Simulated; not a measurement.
## Choice of functional: YZn

```
CELL_PARAMETERS angstrom
3.56237 0.00000 0.00000
0.00000 3.56237 0.00000
0.00000 0.00000 3.56237
ATOMIC_POSITIONS crystal
Y 0.00000 0.00000 0.00000
Zn 0.50000 0.50000 0.50000
```

Atom numbers follow the list: Y1, Zn2.

The conventional cell has a = 3.562 Å, b = 3.562 Å, c = 3.562 Å, α = 90.00°, β = 90.00°, γ = 90.00°. Around Y (atom 1) lie 8 Zn at 3.09 Å. Zn (atom 2) is surrounded by 8 Y at 3.09 Å.

Structure from Materials Project entry mp-2516 (possibly hypothetical), not relaxed further.

Spin polarisation is left out, and whether a magnetic state lies lower isn't shown here.

One fixed cell is solved with several functionals by frozen-core PAW, scalar-relativistically. A positive pressure means that the functional wants a larger cell.

The PAW files were made with PBE; their cores are remade for each functional.

Settings: a Γ-centred 10×10×10 k mesh, Fermi–Dirac smearing of 0.05 eV, cutoff 420 eV, no spin polarisation; the PAW files were made with PBE, and the program remakes their frozen cores for this functional.

Cutoffs: PBEsol 420 eV, LDA 420 eV, r²SCAN 500 eV, PBE 420 eV.

(1) One of the runs gave P (GPa) = 0.89, lowest level at Γ above −25 eV, from the valence-band top or, without a gap, the Fermi level (eV) = -22.56. Which setting was it?
A. LDA
B. PBE
C. PBEsol
D. r²SCAN

Answers

(1) B. The full set:
```tsv
setting	P (GPa)	lowest level at Γ above −25 eV, from the valence-band top or, without a gap, the Fermi level (eV)
PBEsol	-2.15	-22.47
LDA	-4.65	-22.47
r²SCAN	0.16	-23.53
PBE	0.89	-22.56
```

Run times: 4 timed runs behind this (inputs of 2 atoms) needed 4 to 21 s of wall time each, on one thread of Arm Neoverse N1 (where recorded). Launch command: `dft run input.yaml --threads 1 --pin off --max-ram 2048MiB --backend cpu --events-out ev --progress --plain --runs-dir out`. Some hosts were shared, and the program was a development build.
